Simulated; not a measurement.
# YbSn3 (Pm-3m): reference runs

How does YbSn3 come out in PBEsol? The cell is run as given and disturbed.

All numbers are computed with an electronic-structure code; they aren't measurements. Logs are shortened: lines on timing, memory, paths and dates and some standing lists are left out, and cuts for length are marked.

### 1 The crystal as given

Symmetry: Pm-3m, No. 221, cubic system. The conventional cell has a = 4.861 Å, b = 4.861 Å, c = 4.861 Å, α = 90.00°, β = 90.00°, γ = 90.00°. Around Yb (site symmetry m-3m) lie 12 Sn at 3.44 Å. Sn (site symmetry 4/mmm) has 4 Yb at 3.44 Å and 8 Sn at 3.44 Å as nearest neighbours.

### 2 Single point, PBEsol, collinear spin, ferromagnetic start

input.yaml reads:

```yaml
crystal:
  lattice:
    - [4.861, 0.0, 0.0]
    - [0.0, 4.861, 0.0]
    - [0.0, 0.0, 4.861]
  atoms:
    - { symbol: Yb, position: [0.0, 0.0, 0.0], spin: 1.0 }
    - { symbol: Sn, position: [0.5, 0.5, 0.0] }
    - { symbol: Sn, position: [0.5, 0.0, 0.5] }
    - { symbol: Sn, position: [0.0, 0.5, 0.5] }
hamiltonian:
  xc: pbesol
  pseudopotentials: { kind: paw }
magnetization:
  spin_polarized: true
kpoints:
  mp_grid: { grid: [6, 6, 6] }
scf:
  occupations: { method: fermi_dirac, width: 0.05 }
output:
  forces: true
  stress: true
  eigenvalues: true
```

Potentials or basis: built-in PAW.

Run with:

```
$ dft run input.yaml --threads 2 --pin off --max-ram 5632MiB --backend cpu --events-out ev --progress --plain --runs-dir out
```

The log of the run:

```text
Warning: where an SCF of this run starts from atoms to list the orders of its open shells, Yb (site 0, from 0) starts with 0.44 μB on its 4f shell and 0.44 μB on its 5d shell, in the place of the 1.00 μB that the deck gives it: its open shells can hold no more by Hund's first rule. To start from spheres of the given moment, type scf.initial_density.shell_occupations: []
Warning: RAYON_NUM_THREADS=2 ignored (pool sized by the plan → 2); use --threads N
Engine: dft, aarch64-unknown-linux-gnu
Pseudopotentials: kind: paw
Pseudopotential: Yb, paw, valence charge 24, recommended cutoff 420 eV (normal), Yb.paw
Pseudopotential: Sn, paw, valence charge 14, recommended cutoff 420 eV (normal), Sn.paw
Functional definition: PBEsol
  exchange = pbesol_x
  correlation = pbesol_c
Crystal: 4 atoms, lattice volume = 114.862 Å³
Basis set: ecut = 420 eV, 2205 PW (Γ), exchange–correlation on 72×72×72 points (8 copies of the dense FFT grid, shifted against one another)
Bands: 41, of which v1, the nominal top of the filled ones, is band 33 counted from 1 (32 counted from 0)
Symmetry: 48 space group operations
Space group: Pm-3m (ITA 221), of the structure as read, at distance tolerance 4.9e-5 Å
Magnetic group: BNS 221.92 (UNI 1594), of the structure as read, at distance tolerance 4.9e-5 Å
k-points: 20 of 216
Non-local potential: Yb, projectors of the file, l = 0: 3, l = 1: 2, l = 2: 2, l = 3: 3
Non-local potential: Sn, projectors of the file, l = 0: 2, l = 1: 2, l = 2: 2, l = 3: 2
PAW form: soft (Blöchl's): semilocal exchange-correlation on the pseudo side does not see the compensation charge
PAW frozen core: Yb, regenerated for the run's functional, and the local potential with it (the file was generated under x = pbe(κ = 0.804, μ = 0.2195149727645171), c = pbe(β = 0.06672455060314922))
PAW frozen core: Sn, regenerated for the run's functional, and the local potential with it (the file was generated under x = pbe(κ = 0.804, μ = 0.2195149727645171), c = pbe(β = 0.06672455060314922))
PAW one-centre angular grid: Yb, 590 points (default); XC on 64 Gauss nodes
PAW one-centre angular grid: Sn, 590 points (default); XC on 64 Gauss nodes
Initial density: superposition of atomic densities (chi_scale 0.1, normalization cell)
Starting moments: Σ|m| = 1 μB on 1 of 4 sites
Initial wavefunctions: pseudopotential atomic-orbital guess
Functional: x = pbesol(κ = 0.804, μ = 0.12345679012345678), c = pbesol(β = 0.046)
iter 1 solved again at ethr=4.74e-4 eV; its pass at ethr=3.10e-3 eV (dr2=3.13e-1 eV) is discarded
SCF iter   1: F=—  HF=-31527.516730 eV  |F-HF|=—  |Δ(HF+E_count)|=         —  Δρ=2.01e-2 (↑2.01e-2 ↓1.33e-2)  dr2=3.14e-1  dr2_m=2.48e-1  M=0.170 μB ∫|m|=0.192 μB  β_m=0.30  ethr=4.74e-4  ⟨swp⟩=1.8  Hψ=9151  notcnv=0
Mixer restart at iter 1: flushing history
preconditioner: auto → Kerker (q_TF=auto, 2.488 Å⁻¹)  [metal: Δε(μ)=0.010 eV  Ē_g=15.731 eV  σ=0.050 eV  W_gap=0.05  n_scr=26 (ndim 8)  ℏωp=27.7 eV  f_vac=0.000  D(μ)=3.34/eV (n_scr^D=26)]
spin=Collinear: Kerker preconditioning applied to the charge; magnetization (m = ρ↑ − ρ↓) channel mixes plain (no charge-response kernel on spin).
SCF iter   2: F=—  HF=-31527.461601 eV  |F-HF|=—  |Δ(HF+E_count)|=   5.51e-2  Δρ=1.41e-2 (↑1.41e-2 ↓1.24e-2)  dr2=1.62e-1  dr2_m=1.56e-1  M=0.126 μB ∫|m|=0.146 μB  β_m=0.65  ethr=4.74e-4  ⟨swp⟩=2.4  Hψ=2482  notcnv=0
SCF iter   3: F=—  HF=-31527.664120 eV  |F-HF|=—  |Δ(HF+E_count)|=   2.03e-1  Δρ=9.21e-3 (↑9.21e-3 ↓4.52e-3)  dr2=1.79e-1  dr2_m=6.52e-3  M=0.018 μB ∫|m|=0.024 μB  β_m=0.49  ethr=2.45e-4  ⟨swp⟩=4.2  Hψ=4098  notcnv=0  defer=77
SCF iter   4: F=—  HF=-31527.465452 eV  |F-HF|=—  |Δ(HF+E_count)|=   1.99e-1  Δρ=2.41e-3 (↑2.41e-3 ↓2.33e-3)  dr2=1.89e-2  dr2_m=9.48e-5  M=-0.002 μB ∫|m|=0.007 μB  β_m=0.64  ethr=2.45e-4  ⟨swp⟩=3.2  Hψ=3777  notcnv=0  defer=68
SCF iter   5: F=—  HF=-31527.479010 eV  |F-HF|=—  |Δ(HF+E_count)|=   1.36e-2  Δρ=1.55e-3 (↑9.62e-4 ↓1.55e-3)  dr2=8.45e-3  dr2_m=1.04e-4  M=0.001 μB ∫|m|=0.003 μB  β_m=0.82  ethr=2.86e-5  ⟨swp⟩=2.0  Hψ=3198  notcnv=0  defer=68
SCF iter   6: F=—  HF=-31527.491485 eV  |F-HF|=—  |Δ(HF+E_count)|=   1.25e-2  Δρ=1.17e-3 (↑1.17e-3 ↓7.47e-4)  dr2=6.49e-3  dr2_m=5.13e-5  M=-0.001 μB ∫|m|=0.001 μB  β_m=0.83  ethr=1.28e-5  ⟨swp⟩=2.0  Hψ=3200  notcnv=0  defer=68
SCF iter   7: F=—  HF=-31527.491069 eV  |F-HF|=—  |Δ(HF+E_count)|=   4.16e-4  Δρ=4.09e-4 (↑4.09e-4 ↓1.50e-4)  dr2=2.17e-4  dr2_m=2.76e-5  M=0.002 μB ∫|m|=0.003 μB  β_m=0.91  ethr=9.83e-6  ⟨swp⟩=2.3  Hψ=3232  notcnv=0  defer=68
SCF iter   8: F=—  HF=-31527.491032 eV  |F-HF|=—  |Δ(HF+E_count)|=   3.70e-5  Δρ=7.11e-5 (↑7.11e-5 ↓2.22e-5)  dr2=9.15e-6  dr2_m=9.21e-7  M=0.000 μB ∫|m|=0.000 μB  β_m=0.96  ethr=3.29e-7  ⟨swp⟩=2.3  Hψ=3290  notcnv=0  defer=68
SCF iter   9: F=—  HF=-31527.491038 eV  |F-HF|=—  |Δ(HF+E_count)|=   5.96e-6  Δρ=4.28e-5 (↑2.83e-5 ↓4.28e-5)  dr2=5.47e-6  dr2_m=5.93e-8  M=-0.000 μB ∫|m|=0.000 μB  β_m=0.98  ethr=1.39e-8  ⟨swp⟩=2.0  Hψ=2912  notcnv=0  defer=68
SCF iter  10: F=—  HF=-31527.491046 eV  |F-HF|=—  |Δ(HF+E_count)|=   8.42e-6  Δρ=5.28e-6 (↑4.77e-6 ↓5.28e-6)  dr2=1.99e-7  dr2_m=6.08e-9  M=-0.000 μB ∫|m|=0.000 μB  β_m=0.99  ethr=8.30e-9  ⟨swp⟩=3.0  Hψ=3235  notcnv=0  defer=68
SCF iter  11: F=—  HF=-31527.491046 eV  |F-HF|=—  |Δ(HF+E_count)|=   1.31e-7  Δρ=3.61e-6 (↑3.61e-6 ↓1.90e-6)  dr2=4.37e-8  dr2_m=8.72e-10  M=-0.000 μB ∫|m|=0.000 μB  β_m=0.97  ethr=3.02e-10  ⟨swp⟩=2.1  Hψ=2980  notcnv=0  defer=68
SCF iter  12: F=-31527.491046 eV  HF=-31527.491046 eV  |F-HF|=6.44e-8  |Δ(HF+E_count)|=   7.01e-8  Δρ=3.78e-6 (↑3.59e-6 ↓3.78e-6)  dr2=6.54e-8  dr2_m=1.29e-11  M=0.000 μB ∫|m|=0.000 μB  ethr=6.62e-11  ⟨swp⟩=9.5  Hψ=8952  notcnv=0
SCF 1 converged in 12 iterations: F = -31527.491046 eV  dr2 = 6.54e-8
WARN: the starting moments were not kept: the SCF closed with an absolute magnetisation of 2.9e-6 μB, where they sum to 1 μB in size (1 site). That is at most 0.1 of that sum. Measured as dr2_m measures the in/out step, that magnetisation stands 1.5e-12 eV from none, at or under the dr2_threshold of 1.0e-7 eV: it is no larger than a step whose dr2_m would equal this threshold. The system may hold no moment; this SCF shows only that its start led to no more than that. To try another start: raise the starting moments (crystal.atoms[].spin, magnetization.per_species, magnetization.initial_magnetization, or on a non-collinear deck that types none of these the spinor_matrix: blocks that start its atoms; where the total moment is fixed, keep their sum and leave initial_magnetization as it is; typed ones take the place of any that the run laid by itself, positive ones on a crystal's lanthanoids without a Hubbard term where scf.initial_density.shell_occupations: [] is typed) or, if the notice of its spin-set hold's release reads "site moments contracting" or "site moments show no strong build", lengthen the hold (scf.mixing.spin_hold: { on: { confirm: 4 } }). Each may lead to a state that holds a moment. A second SCF, from the converged charge density, with the starting moments and any scf.initial_density.shell_occupations laid on it anew, would have followed, and was not run: the deck does not ask for one (magnetization.retry_lost_moments is false, the default). To let it run, set magnetization.retry_lost_moments: true and run the deck again, where that key's refused combinations let it; where memory then withholds it, that run's warning says so.
SCF converged after 12 iterations
Magnetization: 0.0000 μB (33.0000 up, 33.0000 down)
Absolute magnetization: 0.0000 μB (∫|ρ↑−ρ↓|, with the PAW one-centre terms)
Spin contamination: 0.0000 ħ² per cell (⟨S²⟩ above its minimum at these occupations)
Per-site moments (μB) at R_I (Å): [(1.5178834193957679e-6, 1.4178640011309704), (-3.874542138136985e-8, 1.4178640011309704), (-3.874542116888307e-8, 1.4178640011309704), (-3.874542154184758e-8, 1.4178640011309704)]
Free energy (F): -31527.491046 eV
Harris-Foulkes:  -31527.491046 eV  (|F-HF|=6.44e-8)
Internal energy: -31527.472112 eV  (E = F + TS)
E sigma→0 (E₀):  -31527.481579 eV
Entropy (-TS):   -0.018934 eV (-4.733 meV/atom)
Fermi energy:    10.753490 eV
--- Per-component energies (eV) ---
  E_band       = -236.169132
  E_kinetic    = 912.624988
  E_local      = -8884.837276  (includes V_loc(G=0)·N_el)
  E_nonlocal   = 460.360794
  E_hartree    = 4355.831204
  E_xc         = -1299.639687
  E_vxc        = -493.045642  (∫ρ·V_xc dr)
  E_paw        = -19428.115837  (= ΣΔE_a)
  E_vpaw       = -942.907550  (= ΣTr[D̂ρ^β])
  E_aug_tail   = 0.000001  (compensation charges beyond the density's cutoff)
  E_ewald      = -7645.680012
  E_core_change = 1.983713  (= ΣΔE_core)
  E_smearing   = -0.018934  (= −TS)
  E_closure    = 0.000000  (closes the sum)
  Σ components = -31527.491046   (vs F -31527.491046, Δ=0.00e0)
--- Forces (eV/Å), atoms counted from 1 ---
  atom   1  Yb    -0.00000000    -0.00000000    -0.00000000
  atom   2  Sn     0.00000000     0.00000000     0.00000000
  atom   3  Sn     0.00000000    -0.00000000     0.00000000
  atom   4  Sn     0.00000000    -0.00000000     0.00000000
  max |Σ_I F_I| component: 4.01e-29 eV/Å
--- Stress (GPa, compression-positive) ---
       -5.843413      -0.000000       0.000000
        0.000000      -5.843413       0.000000
       -0.000000       0.000000      -5.843413
  P = ⅓ Tr σ = -5.8434 GPa (-58.434 kbar)
--- Band table (eV; the first three rows and the last of 40) ---
  k-point 0 ↑: bands = ["-40.8242", "-13.1716", "-13.1716", "-13.1716", "-10.5349", "-10.5345", "-10.5345", "-10.5345", "-10.4347", "-10.4347", "-10.4167", "-10.4167", "-10.4063", "-10.4063", "-10.4063", "-10.3428", "-10.3428", "-10.3428", "-10.3238", "0.7361", "5.7244", "5.7244", "8.2020", "8.2020", "8.2020", "10.2601", "10.2601", "10.2601", "10.3316", "10.3832", "10.3832", "10.3832", "11.8837", "12.8978", "12.8978", "12.8978", "13.4782", "13.4782", "13.4782", "13.6327", "13.6327"]
  k-point 1 ↑: bands = ["-40.8242", "-13.1757", "-13.1724", "-13.1724", "-10.5331", "-10.5269", "-10.5221", "-10.5221", "-10.4344", "-10.4286", "-10.4218", "-10.4159", "-10.4077", "-10.4049", "-10.4049", "-10.3557", "-10.3557", "-10.3428", "-10.3298", "0.9178", "4.9542", "5.8201", "8.3131", "8.3131", "8.7775", "10.2440", "10.2568", "10.2568", "10.3305", "10.3777", "10.3777", "10.3790", "11.5295", "11.9837", "11.9837", "12.5743", "13.5322", "13.6147", "14.5481", "14.6657", "14.6657"]
  k-point 2 ↑: bands = ["-40.8241", "-13.1840", "-13.1742", "-13.1742", "-10.5301", "-10.5068", "-10.4882", "-10.4882", "-10.4417", "-10.4280", "-10.4194", "-10.4106", "-10.4079", "-10.4046", "-10.4046", "-10.3883", "-10.3883", "-10.3452", "-10.3428", "1.4399", "3.6837", "6.0448", "8.5851", "8.5851", "9.7143", "10.0511", "10.2256", "10.2256", "10.3284", "10.3581", "10.3581", "10.3776", "10.5013", "11.1932", "11.1932", "12.5515", "13.6502", "14.0866", "14.1324", "14.1324", "14.9235"]
  k-point 19 ↓: bands = ["-40.8240", "-13.1807", "-13.1807", "-13.1807", "-10.4944", "-10.4944", "-10.4944", "-10.4659", "-10.4659", "-10.4659", "-10.4602", "-10.4226", "-10.4226", "-10.4226", "-10.3896", "-10.3896", "-10.3382", "-10.3382", "-10.3382", "3.9834", "3.9834", "3.9834", "6.4780", "7.6630", "7.6630", "7.6630", "10.3192", "10.3192", "10.3192", "10.3412", "10.3412", "10.3412", "10.3546", "11.0404", "14.8663", "14.8663", "15.4038", "15.4038", "15.4038", "16.3375", "16.3375"]
```

Wall time 11 s (2 threads of Arm Neoverse V1, shared host); peak memory 0.49 GiB.

Results:

```
Free energy            : -31527.4910 eV
Pressure               : -5.8 GPa
Band gap on the k mesh : none (metal or under the smearing width)
Net moment             : 0.00 μB per cell
Absolute moment        : 0.00 μB per cell
```

Levels at points of the mesh, in eV from the Fermi level:
Spin up:
```tsv
k point	band 30	band 31	band 32	band 33	band 34	band 35	band 36	band 37
(0.00, 0.00, 0.00)	-0.37	-0.37	-0.37	1.13	2.14	2.14	2.14	2.72
(0.00, 0.00, -0.50)	-0.41	-0.41	-0.38	-0.24	0.16	0.16	0.90	2.96
(0.00, -0.50, -0.50)	-0.42	-0.42	-0.42	-0.40	0.31	0.74	0.74	2.55
(-0.50, -0.50, -0.50)	-0.41	-0.41	-0.41	-0.40	0.29	4.11	4.11	4.65
```
Spin down:
```
              k point  band 29  band 30  band 31  band 32  band 33  band 34  band 35  band 36  band 37  band 38
   (0.00, 0.00, 0.00)    -0.42    -0.37    -0.37    -0.37     1.13     2.14     2.14     2.14     2.72     2.72
  (0.00, 0.00, -0.50)    -0.43    -0.41    -0.41    -0.38    -0.24     0.16     0.16     0.90     2.96     3.11
 (0.00, -0.50, -0.50)    -0.50    -0.42    -0.42    -0.42    -0.40     0.31     0.74     0.74     2.55     3.17
(-0.50, -0.50, -0.50)    -0.43    -0.41    -0.41    -0.41    -0.40     0.29     4.11     4.11     4.65     4.65
```

Caveat: spin-orbit coupling is left out, which moves the levels of the heavy elements; without U or exact exchange the f levels are misplaced, which can shift volumes; the PAW data sets come from PBE, with cores solved anew for the run's functional, which leaves a small shift of forces and pressure; the starting moments weren't kept.

### 3 Single point, PBEsol, collinear spin, ferromagnetic start (atoms moved at random, drawn with an rms of 0.05 Å)

input.yaml reads:

```yaml
crystal:
  lattice:
    - [4.861, 0.0, 0.0]
    - [0.0, 4.861, 0.0]
    - [0.0, 0.0, 4.861]
  atoms:
    - { symbol: Yb, position: [0.001818, -0.004545, -0.004169], spin: 1.0 }
    - { symbol: Sn, position: [0.504843, 0.500683, -0.013287] }
    - { symbol: Sn, position: [0.5055, -0.003627, 0.497889] }
    - { symbol: Sn, position: [-0.001646, 0.505532, 0.497689] }
hamiltonian:
  xc: pbesol
  pseudopotentials: { kind: paw }
magnetization:
  spin_polarized: true
kpoints:
  mp_grid: { grid: [6, 6, 6] }
scf:
  occupations: { method: fermi_dirac, width: 0.05 }
output:
  forces: true
  stress: true
  eigenvalues: true
  write_density: true
  write_potential: true
  elf: true
  volumetric_format: npy
```

Potentials or basis: built-in PAW.

Run with:

```
$ dft run input.yaml --threads 2 --pin off --max-ram 5632MiB --backend cpu --events-out ev --progress --plain --runs-dir out
```

Run time: 2.2 min. Hardware: 2 threads of Arm Neoverse V1, shared host; peak memory 0.91 GiB.

Results (log left out):

| Property | Result |
| --- | --- |
| Free energy | -31527.4880 eV |
| Pressure | -5.8 GPa |
| Largest force | 0.121 eV/Å |
| Band gap on the k mesh | none (metal or under the smearing width) |
| Net moment | 0.00 μB per cell |
| Absolute moment | 0.00 μB per cell |

Forces on the atoms (eV/Å):
```
Yb   0.050  0.104  0.037
Sn  -0.024 -0.035  0.004
Sn  -0.030  0.009 -0.021
Sn   0.005 -0.078 -0.020
```

Levels at points of the mesh, in eV from the Fermi level:
Spin up:
```
              k point  band 30  band 31  band 32  band 33  band 34  band 35  band 36  band 37
   (0.00, 0.00, 0.00)    -0.37    -0.37    -0.37     1.12     2.13     2.14     2.14     2.72
  (0.00, 0.00, -0.50)    -0.41    -0.41    -0.38    -0.25     0.16     0.17     0.89     2.96
  (0.00, -0.50, 0.00)    -0.41    -0.41    -0.38    -0.24     0.16     0.17     0.89     2.96
 (0.00, -0.50, -0.50)    -0.42    -0.42    -0.42    -0.40     0.33     0.74     0.74     2.55
  (-0.50, 0.00, 0.00)    -0.41    -0.41    -0.38    -0.24     0.16     0.17     0.89     2.96
 (-0.50, 0.00, -0.50)    -0.42    -0.42    -0.42    -0.40     0.33     0.73     0.74     2.55
 (-0.50, -0.50, 0.00)    -0.42    -0.42    -0.42    -0.40     0.33     0.74     0.74     2.55
(-0.50, -0.50, -0.50)    -0.41    -0.41    -0.41    -0.40     0.29     4.10     4.11     4.64
```
Spin down:
```
              k point  band 30  band 31  band 32  band 33  band 34  band 35  band 36  band 37
   (0.00, 0.00, 0.00)    -0.37    -0.37    -0.37     1.12     2.13     2.14     2.14     2.72
  (0.00, 0.00, -0.50)    -0.41    -0.41    -0.38    -0.25     0.16     0.17     0.89     2.96
  (0.00, -0.50, 0.00)    -0.41    -0.41    -0.38    -0.24     0.16     0.17     0.89     2.96
 (0.00, -0.50, -0.50)    -0.42    -0.42    -0.42    -0.40     0.33     0.74     0.74     2.55
  (-0.50, 0.00, 0.00)    -0.41    -0.41    -0.38    -0.24     0.16     0.17     0.89     2.96
 (-0.50, 0.00, -0.50)    -0.42    -0.42    -0.42    -0.40     0.33     0.73     0.74     2.55
 (-0.50, -0.50, 0.00)    -0.42    -0.42    -0.42    -0.40     0.33     0.74     0.74     2.55
(-0.50, -0.50, -0.50)    -0.41    -0.41    -0.41    -0.40     0.29     4.10     4.11     4.64
```

Caveat: spin-orbit coupling is left out, which moves the levels of the heavy elements; without U or exact exchange the f levels are misplaced, which can shift volumes; the PAW data sets come from PBE, with cores solved anew for the run's functional, which leaves a small shift of forces and pressure; the starting moments weren't kept.
